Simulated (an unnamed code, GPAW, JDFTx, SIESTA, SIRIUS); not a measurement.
MgSe: energy against volume and a worked fit

```yaml
crystal:
  lattice:
    - [0.00000, 2.96893, 2.96893]
    - [2.96893, 0.00000, 2.96893]
    - [2.96893, 2.96893, 0.00000]
  atoms:
    - { symbol: Se, position: [0.75000, 0.75000, 0.75000] }
    - { symbol: Mg, position: [0.00000, 0.00000, 0.00000] }
```

The cell comes from a database or a generator and needn't be the stable form of this composition.

The cell was scaled at fixed shape and fractions and run with SIESTA, files PseudoDojo sr-pbesol-0.4.1-standard, DZP (energy shift 0.003 Ry; two zetas on semicore shells); PBEsol, k mesh 8 × 8 × 8 on the cell of 2 atoms, fermi-dirac occupations of 0.05 eV, no spin polarisation, no spin-orbit coupling. Energies are those that the program minimises, any entropy of the smearing included.

| V (Å³/atom) | energy over the lowest row (meV/atom) |
| --- | --- |
| 24.5995 | 29.17 |
| 25.1229 | 16.02 |
| 25.6463 | ? |
| 26.1697 | 1.82 |
| 26.6931 | 0.00 |
| 27.2165 | 1.15 |
| 27.7399 | 4.97 |

Problem. Fit the third-order Birch-Murnaghan form, give V0, B0 and B′, and predict the energy left open.

Solution. With y = (V0/V)^(2/3), E = E0 + (9 V0 B0/16) [(y - 1)³ B′ + (y - 1)² (6 - 4y)]. Least squares through the rows shown give V0 = 26.7445 Å³/atom, E0 = -0.02 meV, B0 = 46.36 GPa (1 eV/Å³ = 160.218 GPa) and B′ = 4.72, with a largest miss of 0.02 meV. At V = 25.6463 the form with these constants gives 7.05 meV; the run gave 7.03 meV an atom. Other set-ups at this level, from all their volumes (Å³/atom, GPa): GPAW, PAW data sets generated for this functional: V0 26.196, B0 47.73; JDFTx, PseudoDojo-SR-PBEsol-0.4.1-standard with smoothed tails: V0 26.172, B0 47.5; the unnamed code, all-electron LAPW, scalar-relativistic: V0 26.152, B0 47.51; SIRIUS, all-electron FP-LAPW, apw+lo standard: V0 26.155, B0 47.46.

Wall times with 2 atoms in the input: PBEsol equation of state in the unnamed code, 78 s, on one thread. Time covers all that its run computed. The hosts were shared, and the unnamed code was a development build.
